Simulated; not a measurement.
# AlAu: the effect of functional

AlAu:

```xyz
2
Lattice="3.2239 0.0000 0.0000 0.0000 3.2239 0.0000 0.0000 0.0000 3.2239" Properties=species:S:1:pos:R:3 pbc="T T T"
Au    1.6120    1.6120    1.6120
Al    0.0000    0.0000    0.0000
```

The cell comes from a database or a generator and needn't be the stable form of this composition.

Alike in all runs:

- Program: an electronic-structure code
- Task: band structure
- Potentials or basis: all-electron LAPW, scalar-relativistic
- Cutoff: 207 eV (chosen from the basis error)
- Basis error allowed: 0.001 eV/atom
- k mesh: 8 × 8 × 8
- Occupations: fermi-dirac, width 0.05 eV
- Spin: no spin polarisation

| functional | pressure (GPa) |
| --- | --- |
| PBEsol | -5.1 |
| LDA | ? |
| r2SCAN | -4.8 |

**Question.** What does the run with functional LDA give?

**Answer.** Pressure -7.9 GPa.

Run times: 3 timed runs behind this (inputs of 2 atoms) needed 9.7 to 13 s of wall time each, on one thread of Arm Neoverse V1. The hosts were shared, and the program was a development build.
